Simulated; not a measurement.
# RuTe2 (Te2Ru-type): one cell, many starting occupations (series 2), part 2 of 2

Task: map the metastable states of RuTe2 (Te2Ru-type) by varying the start. Cell and atoms stay fixed.

DFT PBEsol+U (U = 3 eV, J = 0.7 eV on Ru d), plane waves, PAW. The steps go on from the part before.

## 5. Random orbitals: fully mixed, one electron more

Contents of input.yaml:

```yaml
crystal:
  lattice:
    - [5.29150005, 0.0, 0.0]
    - [0.0, 6.40430006, 0.0]
    - [0.0, 0.0, 4.01180004]
  atoms:
    - { symbol: Te, position: [0.2181, 0.3676, 0.0] }
    - { symbol: Te, position: [0.7819, 0.6324, 0.0] }
    - { symbol: Te, position: [0.7181, 0.1324, 0.5] }
    - { symbol: Te, position: [0.2819, 0.8676, 0.5] }
    - { symbol: Ru, position: [0.0, 0.0, 0.0], spin: 5.0 }
    - { symbol: Ru, position: [0.5, 0.5, 0.5], spin: -5.0 }
basis:
  ecutwfc: 420
  ecutrho_ratio: 4
kpoints:
  mp_grid: { grid: [4, 3, 5] }
hamiltonian:
  xc: pbesol
  hubbard:
    sites:
      - { site: 4, l: d, u: 3.0, j: 0.7, starting_ns: [{ spin: up, occupation_matrix: s4up }, { spin: down, occupation_matrix: s4down }] }
      - { site: 5, l: d, u: 3.0, j: 0.7, starting_ns: [{ spin: up, occupation_matrix: s5up }, { spin: down, occupation_matrix: s5down }] }
    occupation_matrices:
      s4up:
        matrix:
          - [0.97, 0.0, 0.0, 0.0, 0.0]
          - [0.0, 0.97, 0.0, 0.0, 0.0]
          - [0.0, 0.0, 0.97, 0.0, 0.0]
          - [0.0, 0.0, 0.0, 0.97, 0.0]
          - [0.0, 0.0, 0.0, 0.0, 0.97]
      s4down:
        matrix:
          - [0.02, 0.0, 0.0, 0.0, 0.0]
          - [0.0, 0.02, 0.0, 0.0, 0.0]
          - [0.0, 0.0, 0.02, 0.0, 0.0]
          - [0.0, 0.0, 0.0, 0.02, 0.0]
          - [0.0, 0.0, 0.0, 0.0, 0.02]
      s5up:
        matrix:
          - [0.02, 0.0, 0.0, 0.0, 0.0]
          - [0.0, 0.02, 0.0, 0.0, 0.0]
          - [0.0, 0.0, 0.02, 0.0, 0.0]
          - [0.0, 0.0, 0.0, 0.02, 0.0]
          - [0.0, 0.0, 0.0, 0.0, 0.02]
      s5down:
        matrix:
          - [0.97, 0.0, 0.0, 0.0, 0.0]
          - [0.0, 0.97, 0.0, 0.0, 0.0]
          - [0.0, 0.0, 0.97, 0.0, 0.0]
          - [0.0, 0.0, 0.0, 0.97, 0.0]
          - [0.0, 0.0, 0.0, 0.0, 0.97]
    ns_hold: { iters: 12 }
scf:
  occupations: { method: gaussian, width: 0.05 }
  lower_state_search: "off"
  max_iter: 150
output:
  forces: true
  stress: true
  eigenvalues: true
  populations: true
  hubbard: { sites: [{ site: 4, l: d }, { site: 5, l: d }] }
magnetization:
  spin_polarized: true
```

At this filling each channel is wholly full or empty, so no choice of orbitals remains. The typed matrices put 0.97 on the chosen orbitals and 0.02 on the others, and are held for 12 cycles.

Started as:

```sh
$ dft run input.yaml --threads 4 --pin off --max-ram 6144MiB --backend cpu --events-out ev --progress --plain --runs-dir out
```

The log of the run (excerpt; [...] marks lines left out):

```text
Warning: RAYON_NUM_THREADS=4 ignored (pool sized by the plan → 4); use --threads N
Te: projections on atomic orbitals take those of the free atom [Kr] 4d10 5s2 5p4, of charge +0.00 (hamiltonian.pseudopotentials.projection_atoms); the dataset's partial waves leave at most 7.8e-6 of an orbital's norm unspanned inside its sphere
Ru: projections on atomic orbitals take those of the free atom [Ar 3d10] 4s2 4p6 4d7 5s1, of charge +0.00 (hamiltonian.pseudopotentials.projection_atoms); the dataset's partial waves leave at most 8.1e-6 of an orbital's norm unspanned inside its sphere
[...]
Pseudopotentials: kind: paw
Pseudopotential: Te, paw, valence charge 16, recommended cutoff 420 eV (normal), Te.paw
Pseudopotential: Ru, paw, valence charge 16, recommended cutoff 420 eV (normal), Ru.paw
Functional definition: PBEsol
[...]
Crystal: 6 atoms, lattice volume = 135.953 Å³
Basis set: ecut = 420 eV, 2665 PW (Γ), exchange–correlation on 72×90×54 points (8 copies of the dense FFT grid, shifted against one another)
[...]
WARN: the starting moments were not kept: the SCF closed with an absolute magnetisation of 2.0e-5 μB, where they sum to 10 μB in size (2 sites). That is at most 0.1 of that sum. Measured as dr2_m measures the in/out step, that magnetisation stands 5.5e-11 eV from none, at or under the [...]
  Ru4 d_4D dn     Tr n = 3.8362  λ = 0.535 0.584 0.885 0.888 0.944  [xz 0.78 Bg(1.00) | xy 0.52 Ag(1.00) | x2-y2 0.72 Ag(1.00) | yz 0.78 Bg(1.00) | z2 0.75 Ag(1.00)]
  specified occupation → Ru4 d_4D up: matrix, ‖Δ‖_F = 0.5941, Tr Δ = +1.0138, displaced = 0.5069, d_λ = 0.5941; orbital distance = 0.0000
  specified occupation → Ru4 d_4D dn: matrix, ‖Δ‖_F = 1.7144, Tr Δ = -3.7362, displaced = 1.8681, d_λ = 1.7144; orbital distance = 0.0000
  Ru5 d_4D: site group C2h (2/m)
  Ru5 d_4D up     Tr n = 3.8362  λ = 0.535 0.584 0.885 0.888 0.944  [xz 0.78 Bg(1.00) | xy 0.52 Ag(1.00) | x2-y2 0.72 Ag(1.00) | yz 0.78 Bg(1.00) | z2 0.75 Ag(1.00)]
  Ru5 d_4D dn     Tr n = 3.8362  λ = 0.535 0.584 0.885 0.888 0.944  [xz 0.78 Bg(1.00) | xy 0.52 Ag(1.00) | x2-y2 0.72 Ag(1.00) | yz 0.78 Bg(1.00) | z2 0.75 Ag(1.00)]
  specified occupation → Ru5 d_4D up: matrix, ‖Δ‖_F = 1.7144, Tr Δ = -3.7362, displaced = 1.8681, d_λ = 1.7144; orbital distance = 0.0000
  specified occupation → Ru5 d_4D dn: matrix, ‖Δ‖_F = 0.5941, Tr Δ = +1.0138, displaced = 0.5069, d_λ = 0.5941; orbital distance = 0.0000
  Tr n, λ and their labels are of the run-group-symmetrised matrices; stabiliser: 16 of 16 elements of G0×{1,Θ} (closed), max defect 8.4e-6 at τ = 2.7e-4
```

Run time: 18 s. Hardware: 4 threads of Arm Neoverse V1, shared host; peak memory 0.74 GiB.

End state: a gap on the mesh of 0.71 eV, pressure -1.1 GPa, no moment over 0.05 μB in any sphere, largest force component 0.04 eV/Å, 4 symmetry operations imposed. The program reports that the typed filling wasn't kept.

How the shells are filled (orbitals counted by the eigenvalues of the occupation matrices):

```csv
shell,channel,electrons,over 0.8,0.2 to 0.8,under 0.2
Ru 4d (atom 5),up,3.84,3,2,0
Ru 4d (atom 5),down,3.84,3,2,0
```

## 6. Random orbitals: drawn by pairs, second filling

input.yaml: that of step 5 with these lines changed.

```diff
@@ -10,4 +10,4 @@
     - { symbol: Te, position: [0.2819, 0.8676, 0.5] }
-    - { symbol: Ru, position: [0.0, 0.0, 0.0], spin: 5.0 }
-    - { symbol: Ru, position: [0.5, 0.5, 0.5], spin: -5.0 }
+    - { symbol: Ru, position: [0.0, 0.0, 0.0], spin: 2.0 }
+    - { symbol: Ru, position: [0.5, 0.5, 0.5], spin: -2.0 }
 basis:
@@ -26,7 +26,7 @@
         matrix:
-          - [0.97, 0.0, 0.0, 0.0, 0.0]
-          - [0.0, 0.97, 0.0, 0.0, 0.0]
+          - [0.02, 0.0, 0.0, 0.0, 0.0]
+          - [0.0, 0.495, 0.0, 0.0, -0.475]
           - [0.0, 0.0, 0.97, 0.0, 0.0]
           - [0.0, 0.0, 0.0, 0.97, 0.0]
-          - [0.0, 0.0, 0.0, 0.0, 0.97]
+          - [0.0, -0.475, 0.0, 0.0, 0.495]
       s4down:
@@ -35,5 +35,5 @@
           - [0.0, 0.02, 0.0, 0.0, 0.0]
-          - [0.0, 0.0, 0.02, 0.0, 0.0]
+          - [0.0, 0.0, 0.25587, 0.0, 0.41042]
           - [0.0, 0.0, 0.0, 0.02, 0.0]
-          - [0.0, 0.0, 0.0, 0.0, 0.02]
+          - [0.0, 0.0, 0.41042, 0.0, 0.73413]
       s5up:
@@ -42,12 +42,12 @@
           - [0.0, 0.02, 0.0, 0.0, 0.0]
-          - [0.0, 0.0, 0.02, 0.0, 0.0]
+          - [0.0, 0.0, 0.25587, 0.0, 0.41042]
           - [0.0, 0.0, 0.0, 0.02, 0.0]
-          - [0.0, 0.0, 0.0, 0.0, 0.02]
+          - [0.0, 0.0, 0.41042, 0.0, 0.73413]
       s5down:
         matrix:
-          - [0.97, 0.0, 0.0, 0.0, 0.0]
-          - [0.0, 0.97, 0.0, 0.0, 0.0]
+          - [0.02, 0.0, 0.0, 0.0, 0.0]
+          - [0.0, 0.495, 0.0, 0.0, -0.475]
           - [0.0, 0.0, 0.97, 0.0, 0.0]
           - [0.0, 0.0, 0.0, 0.97, 0.0]
-          - [0.0, 0.0, 0.0, 0.0, 0.97]
+          - [0.0, -0.475, 0.0, 0.0, 0.495]
     ns_hold: { iters: 12 }
```

The typed matrices put 0.97 on the chosen orbitals and 0.02 on the others, and are held for 12 cycles.

Started as:

```sh
$ dft run input.yaml --threads 4 --pin off --max-ram 6144MiB --backend cpu --events-out ev --progress --plain --runs-dir out
```

The log of the run (excerpt; [...] marks lines left out):

```text
Warning: crystal.symmetry: narrowed to the stabiliser of the occupation matrices — unitary ops 4 → 2, anti-unitary 4 → 0; lowered by the specified shells (site 4, l: d), (site 5, l: d); largest admitted image defect 4.4e-16, smallest excluded 8.2e-1 — at a splitting's scale: the group the [...]
Warning: RAYON_NUM_THREADS=4 ignored (pool sized by the plan → 4); use --threads N
Te: projections on atomic orbitals take those of the free atom [Kr] 4d10 5s2 5p4, of charge +0.00 (hamiltonian.pseudopotentials.projection_atoms); the dataset's partial waves leave at most 7.8e-6 of an orbital's norm unspanned inside its sphere
Ru: projections on atomic orbitals take those of the free atom [Ar 3d10] 4s2 4p6 4d7 5s1, of charge +0.00 (hamiltonian.pseudopotentials.projection_atoms); the dataset's partial waves leave at most 8.1e-6 of an orbital's norm unspanned inside its sphere
[...]
[... 4 set-up lines as earlier in the session ...]
[...]
Crystal: 6 atoms, lattice volume = 135.953 Å³
Basis set: ecut = 420 eV, 2665 PW (Γ), exchange–correlation on 72×90×54 points (8 copies of the dense FFT grid, shifted against one another)
[...]
WARN: the starting moments were not kept: the SCF closed with an absolute magnetisation of 1.7e-5 μB, where they sum to 4 μB in size (2 sites). That is at most 0.1 of that sum. Measured as dr2_m measures the in/out step, that magnetisation stands 5.9e-11 eV from none, at or under the [...]
WARN: hamiltonian.hubbard: on 4 of 4 specified blocks the occupation matrix of this SCF's result fails the test of the specified filling. At site 4 ↑ (sites count from 0 in the list of atoms of the cell that this SCF solves) the least filled combination of the orbitals specified full has [...]
     5     Ru     16.2918     0.0000
  spilling = 0.004893 (of n_electrons = 96.000000)
--- Occupation matrices: 2 shells (run DFT+U table (all-electron-ortho-atomic); ε = 8.13e-4) ---
  Ru4 d_4D: site group C2h (2/m)
  Ru4 d_4D up     Tr n = 3.8362  λ = 0.535 0.584 0.885 0.888 0.944  [xz 0.78 Bg(1.00) | xy 0.52 Ag(1.00) | x2-y2 0.72 Ag(1.00) | yz 0.78 Bg(1.00) | z2 0.75 Ag(1.00)]
  Ru4 d_4D dn     Tr n = 3.8362  λ = 0.535 0.584 0.885 0.888 0.944  [xz 0.78 Bg(1.00) | xy 0.52 Ag(1.00) | x2-y2 0.72 Ag(1.00) | yz 0.78 Bg(1.00) | z2 0.75 Ag(1.00)]
  specified occupation → Ru4 d_4D up: matrix, ‖Δ‖_F = 1.1763, Tr Δ = -0.8862, displaced = 1.0859, d_λ = 0.7732; orbital distance = 1.4867
  specified occupation → Ru4 d_4D dn: matrix, ‖Δ‖_F = 1.5624, Tr Δ = -2.7862, displaced = 1.6341, d_λ = 1.4441; orbital distance = 1.3004
  Ru5 d_4D: site group C2h (2/m)
  Ru5 d_4D up     Tr n = 3.8362  λ = 0.535 0.584 0.885 0.888 0.944  [xz 0.78 Bg(1.00) | xy 0.52 Ag(1.00) | x2-y2 0.72 Ag(1.00) | yz 0.78 Bg(1.00) | z2 0.75 Ag(1.00)]
  Ru5 d_4D dn     Tr n = 3.8362  λ = 0.535 0.584 0.885 0.888 0.944  [xz 0.78 Bg(1.00) | xy 0.52 Ag(1.00) | x2-y2 0.72 Ag(1.00) | yz 0.78 Bg(1.00) | z2 0.75 Ag(1.00)]
  specified occupation → Ru5 d_4D up: matrix, ‖Δ‖_F = 1.5624, Tr Δ = -2.7862, displaced = 1.6341, d_λ = 1.4441; orbital distance = 1.3004
  specified occupation → Ru5 d_4D dn: matrix, ‖Δ‖_F = 1.1763, Tr Δ = -0.8862, displaced = 1.0859, d_λ = 0.7732; orbital distance = 1.4867
  Tr n, λ and their labels are of the run-group-symmetrised matrices; stabiliser: 16 of 16 elements of G0×{1,Θ} (closed), max defect 1.1e-5 at τ = 1.7e-4
```

It took 33 s on 4 threads of Arm Neoverse V1, shared host; peak memory 0.83 GiB.

Result: a gap on the mesh of 0.71 eV, pressure -1.1 GPa, no moment over 0.05 μB in any sphere, largest force component 0.04 eV/Å, 2 symmetry operations imposed. The program reports that the typed filling wasn't kept.

How the shells are filled (orbitals counted by the eigenvalues of the occupation matrices):

```csv
shell,channel,electrons,over 0.8,0.2 to 0.8,under 0.2
Ru 4d (atom 5),up,3.84,3,2,0
Ru 4d (atom 5),down,3.84,3,2,0
```

## 7. Results

The summary covers parts 1 to 2.

Energies count from the lowest free state and have the smearing extrapolated to zero.

| start | energy (meV/atom) | gap (eV) | pressure (GPa) | largest moment (μB) | SCF cycles | time |
| --- | --- | --- | --- | --- | --- | --- |
| random orbitals: drawn by pairs, second filling | 0.0 | 0.71 | -1.1 | 0.00 | 29 | 33 s |
| random orbitals: fully mixed, first filling | 0.0 | 0.71 | -1.1 | 0.00 | 29 | 31 s |
| natural orbitals of the symmetric run, filled by rank (earlier series) | 0.0 | 0.71 | -1.1 | 0.00 | 24 | 21 s |
| random orbitals: single harmonics, first filling | 0.0 | 0.71 | -1.1 | 0.00 | 24 | 16 s |
| random orbitals: single harmonics, second filling | 0.0 | 0.71 | -1.1 | 0.00 | 33 | 27 s |
| random orbitals: fully mixed, one electron more | 0.0 | 0.71 | -1.1 | 0.00 | 26 | 18 s |

The 6 free runs end within about 1 meV/atom of each other. The lowest state found need not be the ground state, and the geometry wasn't relaxed for any of them.
